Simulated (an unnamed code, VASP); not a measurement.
Two plane-wave programs on WC

INCAR

```
SYSTEM = WC
PREC = Accurate
ENCUT = 520
EDIFF = 1E-7
ISMEAR = 1
SIGMA = 0.1
LREAL = .FALSE.
LASPH = .TRUE.
NELM = 80
ALGO = Normal
ISIF = 2
LWAVE = .FALSE.
LCHARG = .FALSE.
GGA = PS
NBANDS = 16
```

File KPOINTS:

```
Automatic mesh
0
G
  6 6 6
  0 0 0
```

POSCAR

```
WC
1.0
    0.0000000000      2.1926840000      2.1926840000
    2.1926840000      0.0000000000      2.1926840000
    2.1926840000      2.1926840000      0.0000000000
W C
1 1
Direct
    0.0016161340     -0.0338531879      0.0677592690
    0.3874456721      0.5669607372      0.5129768001
```

Input for the unnamed code:

```yaml
crystal:
  lattice:
    - [0.0, 2.192684, 2.192684]
    - [2.192684, 0.0, 2.192684]
    - [2.192684, 2.192684, 0.0]
  atoms:
    - { symbol: W, position: [0.001616133961251071, -0.033853187870876385, 0.06775926898030007] }
    - { symbol: C, position: [0.3874456720690926, 0.5669607371943796, 0.5129768000985122] }
basis:
  ecutwfc: 420.0
kpoints:
  mp_grid:
    grid: [6, 6, 6]
hamiltonian:
  xc: pbesol
  pseudopotentials:
    kind: paw
scf:
  occupations:
    method: methfessel_paxton
    width: 0.1
output:
  forces: true
```

The cell comes from a database or a generator and needn't be the stable form of this composition.

Alike in both runs: task single point; functional PBEsol; k mesh 6 × 6 × 6; occupations methfessel-paxton of order 1, width 0.1 eV; no spin polarisation.

|  | VASP | unnamed code |
| --- | --- | --- |
| version | VASP 6.6.1 | unnamed code |
| potentials or method | VASP PAW PBE potentials, release 64 (W_sv, C) | plane waves, PAW |
| plane-wave cutoff (eV) | 520 | 420 |
| valence electrons in the cell | 18 | 18 |

```tsv
	VASP	unnamed code	unnamed code less VASP
rms of the force components (eV/Å)	2.926	2.877	-0.0484
```

Atom by atom the forces differ by 0.049 eV/Å (rms over components). With one functional, cell and mesh, what is left measures potentials, basis and numerics.

Caveats: the k mesh is coarse (spacing up to 0.41 Å⁻¹), so the values aren't converged; the potentials were made for another functional, which shifts forces and pressure (VASP). Spin-orbit coupling is left out, which matters for the levels of W.
